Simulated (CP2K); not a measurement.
# Cu3Sn (Fm-3m) in CP2K: band structure with r2SCAN

Aim: the band structure of Cu3Sn with r2SCAN.

Program: CP2K 2026.2. These are calculated values, not measurements. Logs are shortened: lines on timing, memory, paths and dates and some standing lists are left out, and cuts for length are marked.

## 1. The structure

The structure is cubic, space group Fm-3m (No. 225). The conventional cell has a = 6.166 Å, b = 6.166 Å, c = 6.166 Å, α = 90.00°, β = 90.00°, γ = 90.00°. Around Sn (site symmetry m-3m) lie 8 Cu at 2.67 Å. Cu (site symmetry -43m) has 4 Sn at 2.67 Å and 4 Cu at 2.67 Å as nearest neighbours. Around Cu (site symmetry m-3m) lie 8 Cu at 2.67 Å.

The cell comes from a database or a generator and needn't be the stable form of this composition.

## 2. Band structure, r2SCAN

cu3sn_bands.inp reads:

```
&GLOBAL
  PROJECT cu3sn_bands
  RUN_TYPE ENERGY_FORCE
  PRINT_LEVEL LOW
&END GLOBAL
&FORCE_EVAL
  METHOD QS
  STRESS_TENSOR ANALYTICAL
  &DFT
    BASIS_SET_FILE_NAME BASIS_MOLOPT_UZH
    POTENTIAL_FILE_NAME POTENTIAL_UZH
    &MGRID
      CUTOFF 675
      REL_CUTOFF 60
      NGRIDS 4
    &END MGRID
    &QS
      METHOD GPW
      EPS_DEFAULT 1.0E-10
    &END QS
    &KPOINTS
      SCHEME MONKHORST-PACK 8 8 8
      GAMMA_CENTERED T
      SYMMETRY T
      SYMMETRY_BACKEND SPGLIB
    &END KPOINTS
    &SCF
      SCF_GUESS ATOMIC
      EPS_SCF 1.0E-6
      MAX_SCF 100
      ADDED_MOS 23
      CHOLESKY OFF
      EPS_EIGVAL 1.0E-7
      &DIAGONALIZATION ON
        ALGORITHM STANDARD
      &END DIAGONALIZATION
      &MIXING ON
        METHOD BROYDEN_MIXING
        ALPHA 0.4
        BETA 1.5
        NBUFFER 8
      &END MIXING
      &SMEAR ON
        METHOD FERMI_DIRAC
        ELECTRONIC_TEMPERATURE [K] 300.557
      &END SMEAR
    &END SCF
    &XC
      &XC_FUNCTIONAL
        &MGGA_X_R2SCAN
        &END MGGA_X_R2SCAN
        &MGGA_C_R2SCAN
        &END MGGA_C_R2SCAN
      &END XC_FUNCTIONAL
    &END XC
    &PRINT
      &KPOINTS ON
      &END KPOINTS
      &MULLIKEN ON
      &END MULLIKEN
      &MO ON
        ENERGIES T
        OCCUPATION_NUMBERS T
        &EACH
          QS_SCF 0
        &END EACH
        ADD_LAST NUMERIC
      &END MO
      &BAND_STRUCTURE
        FILE_NAME bands.bs
        ADDED_MOS 2
        &KPOINT_SET
          UNITS B_VECTOR
          NPOINTS 8
          SPECIAL_POINT GAMMA 0.00000000 0.00000000 0.00000000
          SPECIAL_POINT X 0.50000000 0.00000000 0.50000000
          SPECIAL_POINT W 0.50000000 0.25000000 0.75000000
          SPECIAL_POINT K 0.37500000 0.37500000 0.75000000
          SPECIAL_POINT GAMMA 0.00000000 0.00000000 0.00000000
          SPECIAL_POINT L 0.50000000 0.50000000 0.50000000
          SPECIAL_POINT U 0.62500000 0.25000000 0.62500000
          SPECIAL_POINT W 0.50000000 0.25000000 0.75000000
          SPECIAL_POINT L 0.50000000 0.50000000 0.50000000
          SPECIAL_POINT K 0.37500000 0.37500000 0.75000000
        &END KPOINT_SET
        &KPOINT_SET
          UNITS B_VECTOR
          NPOINTS 8
          SPECIAL_POINT U 0.62500000 0.25000000 0.62500000
          SPECIAL_POINT X 0.50000000 0.00000000 0.50000000
        &END KPOINT_SET
      &END BAND_STRUCTURE
    &END PRINT
  &END DFT
  &SUBSYS
    &CELL
      A 4.3600557681 0.0000000000 0.0000000000
      B 2.1800278841 3.7759190571 0.0000000000
      C 2.1800278841 1.2586396857 3.5599706273
      PERIODIC XYZ
    &END CELL
    &COORD
      Sn  0.0000000000 0.0000000000 0.0000000000
      Cu  2.1800278841 1.2586396857 0.8899926568
      Cu  6.5400836522 3.7759190571 2.6699779705
      Cu  4.3600557681 2.5172793714 1.7799853136
    &END COORD
    &KIND Sn
      BASIS_SET TZVP-MOLOPT-SCAN-GTH-q4
      POTENTIAL GTH-SCAN-q4
    &END KIND
    &KIND Cu
      BASIS_SET TZVP-MOLOPT-SCAN-GTH-q11
      POTENTIAL GTH-SCAN-q11
    &END KIND
    &PRINT
      &ATOMIC_COORDINATES ON
      &END ATOMIC_COORDINATES
      &CELL ON
      &END CELL
    &END PRINT
  &END SUBSYS
  &PRINT
    &FORCES ON
    &END FORCES
    &STRESS_TENSOR ON
    &END STRESS_TENSOR
  &END PRINT
&END FORCE_EVAL
```

Potentials or basis: POTENTIAL_UZH Sn GTH-SCAN-q4, Cu GTH-SCAN-q11; TZVP-MOLOPT-SCAN-GTH basis.

The run is started by

```bash
> OMP_NUM_THREADS=1 mpirun -n 3 cp2k.psmp -i cu3sn_bands.inp -o cu3sn_bands.out
```

cu3sn_bands.out:

```text

 CP2K| version string:                                       CP2K version 2026.2
 CP2K| Input file name                                           cu3sn_bands.inp

 GLOBAL| Force Environment number                                              1
 GLOBAL| Basis set file name                                    BASIS_MOLOPT_UZH
 GLOBAL| Potential file name                                       POTENTIAL_UZH
 GLOBAL| MM Potential file name                                     MM_POTENTIAL
 GLOBAL| Coordinate file name                                      __STD_INPUT__
 GLOBAL| Method name                                                        CP2K
 GLOBAL| Project name                                                cu3sn_bands
 GLOBAL| Run type                                                   ENERGY_FORCE
 GLOBAL| FFT library                                                       FFTW3
 GLOBAL| Diagonalization library                                       ScaLAPACK
 GLOBAL| Cholesky decomposition library                                ScaLAPACK
 GLOBAL| DGEMM library                                                      BLAS
 GLOBAL| Direct generalized diagonalization requested                          F
 GLOBAL| Matrix multiplication library                                 ScaLAPACK
 GLOBAL| Global print level                                                  LOW
 GLOBAL| Total number of message passing processes                             3
 GLOBAL| Number of threads for this process                                    1
 GLOBAL| CPU model name                                                  UNKNOWN

 CELL| Volume [angstrom^3]:                                            58.608571
 CELL| Vector a [angstrom]:       4.360     0.000     0.000   |a| =     4.360056
 CELL| Vector b [angstrom]:       2.180     3.776     0.000   |b| =     4.360056
 CELL| Vector c [angstrom]:       2.180     1.259     3.560   |c| =     4.360056
 CELL| Angle (b,c), alpha [degree]:                                    60.000000
 CELL| Angle (a,c), beta  [degree]:                                    60.000000
 CELL| Angle (a,b), gamma [degree]:                                    60.000000
 CELL| Numerically orthorhombic:                                              NO
 CELL| Periodicity                                                           XYZ

 CELL_REF| Volume [angstrom^3]:                                        58.608571
 CELL_REF| Vector a [angstrom     4.360     0.000     0.000   |a| =     4.360056
 CELL_REF| Vector b [angstrom     2.180     3.776     0.000   |b| =     4.360056
 CELL_REF| Vector c [angstrom     2.180     1.259     3.560   |c| =     4.360056
 CELL_REF| Angle (b,c), alpha [degree]:                                60.000000
 CELL_REF| Angle (a,c), beta  [degree]:                                60.000000
 CELL_REF| Angle (a,b), gamma [degree]:                                60.000000
 CELL_REF| Numerically orthorhombic:                                          NO
 CELL_REF| Periodicity                                                       XYZ

 GENERATE|  Preliminary Number of Bonds generated:                             0
 GENERATE|  Achieved consistency in connectivity generation.

 *******************************************************************************
 *******************************************************************************
 **            Copyright (C) by CP2K developers group (2000-2026)             **
 *******************************************************************************

 TOTAL NUMBERS AND MAXIMUM NUMBERS

  Total number of            - Atomic kinds:                                   2
                             - Atoms:                                          4
                             - Shell sets:                                     4
                             - Shells:                                        37
                             - Primitive Cartesian functions:                 22
                             - Cartesian basis functions:                    138
                             - Spherical basis functions:                    119

  Maximum angular momentum of- Orbital basis functions:                        3
                             - Local part of the GTH pseudopotential:          0
                             - Non-local part of the GTH pseudopotential:      4

 MODULE QUICKSTEP: ATOMIC COORDINATES IN ANGSTROM

   Atom Kind Element         X             Y             Z       Z(eff)     Mass
      1    1 Sn   50      0.000000      0.000000      0.000000   4.0000 118.7100
[... 70 lines left out ...]
 *******************************************************************************

 Extrapolation method: initial_guess

 Number of electrons:                                                         37
 Number of occupied orbitals:                                                 19
 Number of molecular orbitals:                                                42

 Number of orbital functions:                                                119
 Number of independent orbital functions:                                    119

 SCF WAVEFUNCTION OPTIMIZATION

  Step     Update method      Time    Convergence         Total energy    Change
  ------------------------------------------------------------------------------
     1 NoMix/Diag. 0.40E+00    8.0     1.25321977      -146.0551319779 -1.46E+02
     2 Broy./Diag. 0.40E+00    9.7     0.05308817      -144.6890162543  1.37E+00
     3 Broy./Diag. 0.40E+00    9.7     0.05163283      -145.8276435296 -1.14E+00
     4 Broy./Diag. 0.40E+00    9.7     0.06579654      -145.9339108718 -1.06E-01
     5 Broy./Diag. 0.40E+00    9.7     0.01230548      -146.0338610236 -1.00E-01
     6 Broy./Diag. 0.40E+00    9.7     0.00744783      -145.8914071548  1.42E-01
     7 Broy./Diag. 0.40E+00    9.7     0.00150518      -145.8879653351  3.44E-03
     8 Broy./Diag. 0.40E+00    9.7     0.00054569      -145.9024536670 -1.45E-02
     9 Broy./Diag. 0.40E+00    9.7     0.00045517      -145.8923278748  1.01E-02
    10 Broy./Diag. 0.40E+00    9.8     0.00010031      -145.8967391384 -4.41E-03
    11 Broy./Diag. 0.40E+00    9.7     0.00003300      -145.8960543293  6.85E-04
    12 Broy./Diag. 0.40E+00    9.8     0.00001572      -145.8963856354 -3.31E-04
    13 Broy./Diag. 0.40E+00    9.7     0.00000507      -145.8961124564  2.73E-04
    14 Broy./Diag. 0.40E+00    9.7     0.00000149      -145.8960943137  1.81E-05
    15 Broy./Diag. 0.40E+00    9.8     0.00000053      -145.8960712735  2.30E-05

  *** SCF run converged in    15 steps ***

  Electronic density on regular grids:        -36.9999999575        0.0000000425
  Core density on regular grids:               36.9999999944       -0.0000000056
  Total charge density on r-space grids:        0.0000000369
  Total charge density g-space grids:           0.0000000369

  Overlap energy of the core charge distribution:               0.00000002404492
  Self energy of the core charge distribution:               -200.94488510495589
  Core Hamiltonian energy:                                     66.52450510304675
  Hartree energy:                                              10.60453085388161
  Exchange-correlation energy:                                -22.08006866590792
  Electronic entropic energy:                                  -0.00015348406007
  Fermi energy:                                                 0.24801156724076

  Total energy:                                              -145.89607127352355
  Total energy (extrapolated to T->0):                       -145.89599453149350

 MO| EIGENVALUES AND OCCUPATION NUMBERS FOR K POINT 1
 MO|
 MO|  Index      Eigenvalue [a.u.]        Eigenvalue [eV]             Occupation
 MO|      1              -0.128096              -3.485664               2.000000
 MO|      2              -0.002331              -0.063443               2.000000
 MO|      3               0.075791               2.062378               2.000000
 MO|      4               0.075791               2.062379               2.000000
 MO|      5               0.102652               2.793297               2.000000
 MO|      6               0.102652               2.793297               2.000000
[... 665 lines left out ...]
 MO|     41               1.268167              34.508584               0.000000
 MO|     42               1.305664              35.528928               0.000000
 MO| Sum:                                                              38.000000
 MO| E(Fermi):            0.248012 a.u.          6.748738 eV

 [... the levels of further k-points ...]

 !-----------------------------------------------------------------------------!
                     Mulliken Population Analysis

 #  Atom  Element  Kind  Atomic population                           Net charge
       1     Sn       1          3.730268                              0.269732
       2     Cu       2         11.130013                             -0.130013
       3     Cu       2         11.130082                             -0.130082
       4     Cu       2         11.009637                             -0.009637
 # Total charge                             37.000000                  0.000000

 !-----------------------------------------------------------------------------!

 KPOINTS| Band Structure Calculation
 KPOINTS| Number of k-point sets                                               2
 KPOINTS| Number of added MOs/bands                                            2
 KPOINTS| Number of k-points in set    1                                      73
 KPOINTS| In units of b-vector [2pi/Bohr]
 KPOINTS| Special point     1       GAMMA     0.000000     0.000000     0.000000
 KPOINTS| Special point     2           X     0.500000     0.000000     0.500000
 KPOINTS| Special point     3           W     0.500000     0.250000     0.750000
 KPOINTS| Special point     4           K     0.375000     0.375000     0.750000
 KPOINTS| Special point     5       GAMMA     0.000000     0.000000     0.000000
 KPOINTS| Special point     6           L     0.500000     0.500000     0.500000
 KPOINTS| Special point     7           U     0.625000     0.250000     0.625000
 KPOINTS| Special point     8           W     0.500000     0.250000     0.750000
 KPOINTS| Special point     9           L     0.500000     0.500000     0.500000
 KPOINTS| Special point    10           K     0.375000     0.375000     0.750000
 KPOINTS| Number of k-points in set    2                                       9
 KPOINTS| In units of b-vector [2pi/Bohr]
 KPOINTS| Special point     1           U     0.625000     0.250000     0.625000
 KPOINTS| Special point     2           X     0.500000     0.000000     0.500000

 ENERGY| Total FORCE_EVAL ( QS ) energy [hartree]           -145.896075098539626

 FORCES| Atomic forces [hartree/bohr]
 FORCES|   Atom     x               y               z               |f|
 FORCES|      1 -2.26193773E-09 -4.62703502E-09 -2.22449032E-09   5.61018472E-09
 FORCES|      2 -9.17782544E-09 -1.68586203E-08 -2.13216068E-08   2.86889609E-08
 FORCES|      3  1.23950851E-08  1.29386932E-08  1.44693590E-08   2.30306375E-08
 FORCES|      4 -1.09649307E-09  8.48719567E-09  9.00681812E-09   1.24240718E-08
 FORCES| Sum    -1.41171184E-10 -5.97664462E-11 -6.99200527E-11
 FORCES| Total atomic force                                       1.68493754E-10

 STRESS| Analytical stress tensor [bar]
 STRESS|                        x                   y                   z
 STRESS|      x       -9.72838759533E+04   1.48755113667E+00   1.03906951279E+00
 STRESS|      y        1.48755113667E+00  -9.72854731317E+04   7.14889853500E-01
 STRESS|      z        1.03906951279E+00   7.14889853500E-01  -9.72858898078E+04
 STRESS| 1/3 Trace                                            -9.72850796309E+04
 STRESS| Determinant                                          -9.20743615116E+14

 STRESS| Eigenvectors and eigenvalues of the analytical stress tensor [bar]
 STRESS|                        1                   2                   3
 STRESS| Eigenvalues  -9.72864363877E+04  -9.72862861887E+04  -9.72825163164E+04
 STRESS|      x          -0.161877541026     -0.577416901162      0.800240828729
 STRESS|      y           0.737004133189      0.468520405665      0.487148372817
 STRESS|      z          -0.656216861544      0.668639179026      0.349715711539
```

Run time: 3.1 min. Hardware: 3 MPI ranks of Arm Neoverse V2, shared host.

What came out:

```yaml
Free_energy: -3970.0341 eV
Pressure: -9.7 GPa
Band_gap_on_the_k_mesh: none (metal or under the smearing width)
Mulliken_charges: Sn +0.27; Cu -0.13, -0.01 e
```

Levels at the corners of the path, in eV from the Fermi level:
```csv
point,band 16,band 17,band 18,band 19,band 20,band 21,band 22,band 23
Γ,-2.64,1.68,2.34,2.34,2.34,3.07,3.07,3.07
X,-2.61,-2.58,-2.35,-2.35,0.52,1.00,9.99,9.99
W,-2.60,-2.44,-2.44,-2.26,3.90,4.05,4.37,4.37
K,-2.50,-2.36,-2.25,-1.72,0.85,3.80,7.26,7.35
Γ,-2.64,1.68,2.34,2.34,2.34,3.07,3.07,3.07
L,-2.50,-2.27,1.31,1.32,1.32,1.98,1.98,3.87
U,-2.50,-2.36,-2.25,-1.72,0.85,3.80,7.26,7.35
W,-2.60,-2.44,-2.44,-2.26,3.90,4.05,4.37,4.37
L,-2.50,-2.27,1.31,1.32,1.32,1.98,1.98,3.87
K,-2.50,-2.36,-2.25,-1.72,0.85,3.80,7.26,7.35
U,-2.50,-2.36,-2.25,-1.72,0.85,3.80,7.26,7.35
X,-2.61,-2.58,-2.35,-2.35,0.52,1.00,9.99,9.99
```

Caveat: Mulliken charges move with the basis; spin-orbit coupling is left out, which moves the levels of the heavy elements; the basis of atomic orbitals isn't converged, which shifts pressures, moduli and gaps.
